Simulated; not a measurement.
MnNi3, 4 atoms in the cell. Symmetry: Pm-3m, No. 221, cubic system. Conventional cell: a = 3.593 Å, b = 3.593 Å, c = 3.593 Å, α = 90.00°, β = 90.00°, γ = 90.00°. Ni (site symmetry 4/mmm) is surrounded by 8 Ni at 2.54 Å and 4 Mn at 2.54 Å. Around Mn (site symmetry m-3m) lie 12 Ni at 2.54 Å. 

- Program: an electronic-structure code
- Task: single point
- Functional: PBEsol
- Potentials or basis: built-in PAW
- Cutoff: 420 eV (not typed: the program's choice for these potentials)
- k mesh: 6 × 6 × 6
- Occupations: fermi-dirac, width 0.05 eV
- Spin: collinear spin, ferromagnetic start
- Starting moments: [1.5, 1.5, 1.5, 6.0] μB
- Fixed moment: 10.5 μB

Potentials or basis: built-in PAW.

The run is started by

```bash
$ dft run input.yaml --threads 2 --pin off --max-ram 5632MiB --backend cpu --events-out ev --progress --plain --runs-dir out
```

Hardware: 2 threads of Arm Neoverse V2, on a shared host.

Q: Estimate the wall time of this run.

A: It took 3.8 s on 2 threads of Arm Neoverse V2 (shared host), peak memory 0.36 GiB. Counts: scf iterations 10, plane waves 925, k points 20, bands 48.
